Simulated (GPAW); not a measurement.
# Cl (Cmce) in GPAW: settings compared, part 2 of 2

GPAW 26.7.0. The steps go on from the part before.

### 6 Relaxation of cell and atoms, PBEsol+D3(BJ)+ATM

Contents of run.py:

```python
from ase import Atoms
from ase.calculators.mixing import SumCalculator
from ase.filters import FrechetCellFilter
from ase.io import write
from ase.optimize import BFGS
from dftd3.ase import DFTD3
from gpaw import GPAW, PW, setup_paths

setup_paths.insert(0, '.')

atoms = Atoms(['Cl', 'Cl', 'Cl', 'Cl'],
              cell=[[3.145, -2.25, 0.0],
                    [3.145, 2.25, 0.0],
                    [0.0, 0.0, 8.21]],
              scaled_positions=[[0.37, 0.63, 0.4],
                                [0.13, 0.87, 0.9],
                                [0.63, 0.37, 0.6],
                                [0.87, 0.13, 0.1]],
              pbc=True)

calc = GPAW(mode=PW(600),
            xc='PBEsol',
            kpts={'size': (5, 5, 3), 'gamma': True},
            occupations={'name': 'fermi-dirac', 'width': 0.05},
            nbands=26,
            convergence={'density': 1e-05, 'forces': 0.0001},
            maxiter=150,
            txt='gpaw.txt')
atoms.calc = SumCalculator([calc, DFTD3(damping='d3bj', params_tweaks=dict(method='pbesol', atm=True))])
opt = BFGS(FrechetCellFilter(atoms), trajectory='relax.traj', logfile='-')
done = opt.run(fmax=0.02, steps=60)
calc.write('gs.gpw')
write('result.traj', atoms)
print('Converged:', done)
print('Cell:', atoms.cell.cellpar().round(4))
print('Volume:', round(atoms.get_volume(), 4))
print(atoms.get_scaled_positions().round(5))
```

Potentials or basis: PAW data sets generated in the run's folder for this functional, pw.

Launch:

```console
$ gpaw-setup -f PBEsol Cl
$ OMP_NUM_THREADS=1 python run.py
```

gpaw.txt:

```text
__  _  _
 | _ |_)|_||  |
 |__||  | ||/\| - 26.7.0

Input parameters:
  mode=PW(ecut=600.0),
  convergence={'density': 1e-05, 'forces': 0.0001},
  kpts=MonkhorstPack(size=(5, 5, 3), gamma=True),
  maxiter=150,
  nbands=26,
  occupations=Occupations(name='fermi-dirac', width=0.05),
  xc=XC(name='PBEsol')

Diagonalizing LCAO Hamiltonian
Converting LCAO to pw mode

          Cl

        Cl

         Cl

       Cl

Atoms  # Å, Bohr magnetons
|   | symbol |        x |         y |        z |    initial magnetic moments |
|---|--------|----------|-----------|----------|-----------------------------|
| 0 |     Cl | 3.145000 |  0.585000 | 3.284000 | ( 0.0000,  0.0000,  0.0000) |
| 1 |     Cl | 3.145000 |  1.665000 | 7.389000 | ( 0.0000,  0.0000,  0.0000) |
| 2 |     Cl | 3.145000 | -0.585000 | 4.926000 | ( 0.0000,  0.0000,  0.0000) |
| 3 |     Cl | 3.145000 | -1.665000 | 0.821000 | ( 0.0000,  0.0000,  0.0000) |

Unit cell  # Å
| periodic |        x |         y |        z |  lengths |    angles |
|----------|----------|-----------|----------|----------|-----------|
|      yes | 3.145000 | -2.250000 | 0.000000 | 3.866979 | 90.000000 |
|      yes | 3.145000 |  2.250000 | 0.000000 | 3.866979 | 90.000000 |
|      yes | 0.000000 |  0.000000 | 8.210000 | 8.210000 | 71.161476 |

Number of symmetries: 4
[... 647 lines left out ...]
|---|--------|----------|-----------|----------|-----------------------------|
| 0 |     Cl | 3.127579 |  0.557462 | 3.206328 | ( 0.0000,  0.0000,  0.0000) |
| 1 |     Cl | 3.127579 |  1.655173 | 7.232858 | ( 0.0000,  0.0000,  0.0000) |
| 2 |     Cl | 3.127579 | -0.557473 | 4.846736 | ( 0.0000,  0.0000,  0.0000) |
| 3 |     Cl | 3.127579 | -1.655185 | 0.820206 | ( 0.0000,  0.0000,  0.0000) |

Unit cell  # Å
| periodic |        x |         y |         z |  lengths |    angles |
|----------|----------|-----------|-----------|----------|-----------|
|      yes | 3.127579 | -2.212656 |  0.000003 | 3.831135 | 90.000094 |
|      yes | 3.127579 |  2.212656 | -0.000003 | 3.831135 | 89.999906 |
|      yes | 0.000000 | -0.000011 |  8.053064 | 8.053064 | 70.556220 |

Number of symmetries: 4
Symmetry operations  # r_c * U_cc + t_c -> r_c
|   | kind |            matrix            |
|---|------|------------------------------|
| 0 |  E   |  1, 0, 0,  0, 1, 0,  0, 0, 1 |
| 1 |  C2  |  0, 1, 0,  1, 0, 0,  0, 0,-1 |
| 2 |  σ   |  0,-1, 0, -1, 0, 0,  0, 0, 1 |
| 3 |  i   | -1, 0, 0,  0,-1, 0,  0, 0,-1 |
[... 4517 lines left out ...]
SCF iterations
|iter     | |      energy | eigst |  dens |force |
|---------|-|-------------|-------|-------|------|
|iter:   1| |   -7.845153 | -2.67 |       |      |
|iter:   2| |   -7.844448 | -4.62 | -2.30 |      |
|iter:   3| |   -7.841552c| -3.53 | -2.35 |      |
|iter:   4| |   -7.841487c| -5.35 | -3.05 |      |
|iter:   5| |   -7.841482c| -6.10 | -3.38 |      |
|iter:   6| |   -7.841478c| -6.85 | -3.83 |      |
|iter:   7| |   -7.841478c| -8.25c| -4.36 |      |
|iter:   8| |   -7.841478c| -8.65c| -4.90 |      |
|iter:   9| |   -7.841478c| -9.35c| -5.59c|      |
|iter:  10| |   -7.841478c|-10.15c| -6.21c|-3.93 |
|iter:  11| |   -7.841478c|-10.75c| -6.61c|-4.22c|

Converged in 11 steps
Energy contributions relative to reference atoms: (reference = -50144.416757)

Energy contributions:
  Kinetic:           6.882034
  Coulomb:          -5.232807
  Zero:              0.192721
  External:          0.000000
  Xc:               -9.683426
  Entropy:          -0.000000
  Spinorbit:         0.000000
  ----------------------------
  Free energy:      -7.841478
  Extrapolated:     -7.841478
[... 40 lines left out ...]
Forces  # eV/Ang
|       x |        y |        z |
|---------|----------|----------|
| 0.00000 |  0.00259 |  0.00693 |  # Cl   0
| 0.00000 | -0.00194 |  0.00173 |  # Cl   1
| 0.00000 | -0.00259 | -0.00693 |  # Cl   2
| 0.00000 |  0.00194 | -0.00173 |  # Cl   3

# Writing to gs.gpw (mode='')
```

stdout:

```text
Step          Energy          fmax
BFGS:    0       -8.222851        0.388767
BFGS:    1       -8.226841        0.327649
BFGS:    2       -8.242049        0.398414
BFGS:    3       -8.255638        0.570387
BFGS:    4       -8.298023        0.893318
BFGS:    5       -8.322575        0.655350
[... 16 lines left out ...]
BFGS:   22       -8.396882        0.025464
BFGS:   23       -8.396922        0.007691
Converged: True
Cell: [ 3.6956  3.6956  7.8829 89.9993 90.0007 61.7862]
Volume: 94.8666
[[0.36713 0.63287 0.38736]
 [0.133   0.867   0.88741]
 [0.63287 0.36713 0.61264]
 [0.867   0.133   0.11259]]
```

Wall time 8.4 min (1 thread of Intel Xeon 6975P-C (Granite Rapids), shared host); peak memory 0.35 GiB.

Results:

- Free energy: -8.3969 eV
- Relaxed volume: 23.72 Å³/atom
- Relaxed cell: a = 3.696 Å, b = 3.696 Å, c = 7.883 Å, α = 90.00°, β = 90.00°, γ = 61.79°
- Space group after relaxing (to 0.05 Å): Cmce (No. 64)
- Energy gained by relaxing: 43.5 meV/atom
- Ionic steps: 24
- Pressure after relaxing: 0.0 GPa
- Largest force after relaxing: 0.008 eV/Å
- Band gap on the k mesh: 1.95 eV, direct
- Dispersion energy per atom: -0.139 eV

Forces on the atoms (eV/Å):
```
Cl   0.000 -0.002  0.008
Cl   0.000  0.003  0.003
Cl   0.000  0.002 -0.008
Cl   0.000 -0.003 -0.003
```

The path:
| step | energy change (eV) | largest force (eV/Å) | pressure (GPa) | volume (Å³) |
| --- | --- | --- | --- | --- |
| 1 | 0.0000 | 0.1267 | -1.47 | 116.19 |
| 2 | -0.0040 | 0.1004 | -1.30 | 115.86 |
| 3 | -0.0192 | 0.4025 | -0.52 | 113.65 |
| 4 | -0.0328 | 0.5812 | -0.11 | 111.46 |
| 5 | -0.0752 | 0.9453 | 1.39 | 102.09 |
| 6 | -0.0997 | 0.6987 | 1.15 | 100.18 |
| 7 | -0.1294 | 0.0892 | -0.42 | 100.28 |
| 8 | -0.1297 | 0.1194 | -0.25 | 98.91 |
| 9 | -0.1309 | 0.1206 | -0.29 | 98.78 |
| 10 | -0.1520 | 0.2483 | -0.63 | 94.87 |
| 11 | -0.1557 | 0.1917 | -0.32 | 93.22 |
| 12 | -0.1583 | 0.0679 | 0.02 | 93.05 |
| 13 | -0.1591 | 0.0209 | 0.16 | 93.31 |
| 14 | -0.1593 | 0.0234 | 0.17 | 93.35 |
| 15 | -0.1637 | 0.1136 | 0.34 | 94.07 |
| 16 | -0.1688 | 0.1454 | 0.34 | 94.89 |
| 17 | -0.1736 | 0.0633 | 0.10 | 95.96 |
| 18 | -0.1738 | 0.0293 | 0.03 | 95.89 |
| 19 | -0.1737 | 0.0084 | -0.04 | 95.61 |
| 20 | -0.1737 | 0.0100 | -0.04 | 95.60 |
| 21 | -0.1741 | 0.0310 | -0.07 | 95.40 |
| 22 | -0.1741 | 0.0382 | -0.07 | 95.17 |
| 23 | -0.1740 | 0.0270 | -0.04 | 94.90 |
| 24 | -0.1741 | 0.0081 | -0.01 | 94.87 |

Final structure:
```xyz
4
Lattice="3.1713 -1.8974 0.0000 3.1713 1.8974 0.0000 0.0000 0.0001 7.8829" Properties=species:S:1:pos:R:3 pbc="T T T"
Cl    3.1713    0.5043    3.0535
Cl    3.1713    1.3928    6.9954
Cl    3.1713   -0.5042    4.8294
Cl    3.1713   -1.3927    0.8875
```

Levels at points of the mesh, in eV from the valence-band top:
```csv
k point,band 10,band 11,band 12,band 13,band 14,band 15,band 16,band 17,band 18,band 19
"(0.00, 0.00, 0.00)",-2.13,-1.33,-0.60,-0.36,0.00,1.95,2.98,6.77,6.90,7.70
```

Caveat: the real-space grid changes only in steps as the cell moves; the volume moved by over 15 % at a fixed basis, so the end points are rough; an odd mesh through Γ misses points on the zone boundary, where band edges often lie.

### 7 The runs side by side

```tsv
level	gap on the mesh (eV)	pressure (GPa)	relaxed volume (Å³/atom)	largest force (eV/Å)
PBEsol	1.99	0.0	26.20	-
PBEsol+D3	2.00	0.0	23.60	-
PBEsol+D3(BJ)	2.01	0.0	23.63	0.02
PBEsol+D3(BJ)+ATM	1.95	0.0	23.72	0.01
```

Alike in all rows: task relaxation of cell and atoms; potentials or basis PAW data sets generated in the run's folder for this functional, pw; no spin polarisation; cell relaxed; k mesh 5 × 5 × 3; cutoff (eV) 600; smearing fermi-dirac 0.05 eV.

Caveats: the real-space grid changes only in steps as the cell moves; an odd mesh through Γ misses points on the zone boundary, where band edges often lie; the volume moved by over 15 % at a fixed basis, so the end points are rough (some runs).

Total energies depend on the potentials used, so only differences within one code and one set of settings carry meaning.
